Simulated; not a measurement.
Method: DFT PBE, scalar-relativistic, plane waves, PAW. All cells share a 420 eV cutoff and Γ-centred k meshes spaced at most about 0.3 Å⁻¹ (about 0.25 or finer for metals, 2π included). No spin polarisation.

These are static total energies at zero pressure.

Two forms of Tl2Te were relaxed alike.

A.

```xyz
6
Lattice="4.6253 0.0000 0.0000 -2.3127 4.0057 0.0000 0.0000 0.0000 12.7329" Properties=species:S:1:pos:R:3 pbc="T T T"
Tl    0.0000    2.6704    5.0538
Tl    2.3127    1.3352   11.4202
Tl    0.0000    2.6704    1.3127
Tl    2.3127    1.3352    7.6791
Te    0.0000    0.0000    3.1832
Te    0.0000    0.0000    9.5497
```

B.

```xyz
3
Lattice="0.0000 3.9710 3.9710 3.9710 0.0000 3.9710 3.9710 3.9710 0.0000" Properties=species:S:1:pos:R:3 pbc="T T T"
Tl    1.9855    1.9855    1.9855
Tl    5.9566    5.9566    5.9566
Te    3.9710    3.9710    3.9710
```

Question: Which would you expect to be lower, and how large is the difference?

Answer: A is lower, by 30 meV/atom. A has space group P6_3/mmc (No. 194), 39.3 Å³/atom and no gap on its mesh; B has the anti-fluorite type, space group Fm-3m (No. 225), 41.7 Å³/atom and a gap of 0.16 eV. Counting Te atoms around Tl (those within 1.25 times the shortest such distance or 1.15 times the sum of covalent radii; the shortest distance is added where it is long for a bond), A has Tl 3 and B has Tl 4 from 3.4 Å. Both come from invented guesses. The lowest form computed isn't among them: it has space group C2/c (No. 15), 36.2 Å³/atom, is reached from a Materials Project cell and lies 13 meV/atom below the best shown.

For metals, differences of a few meV/atom aren't resolved. Weakly bound directions are ill-defined at this level, which has no dispersion term (P6_3/mmc), and this can change margins and order among such cells. These runs have no spin–orbit coupling, which can matter for Te and Tl. Kohn–Sham gaps at this level usually fall short of measured ones. The missing spin–orbit coupling can work the other way here. The zero gap of P6_3/mmc may come from the functional, which often closes small gaps. Cells relaxed within their symmetry can be saddle points. Some structure types and database cells were kept out of the candidates from the start, so a known form may be missing.
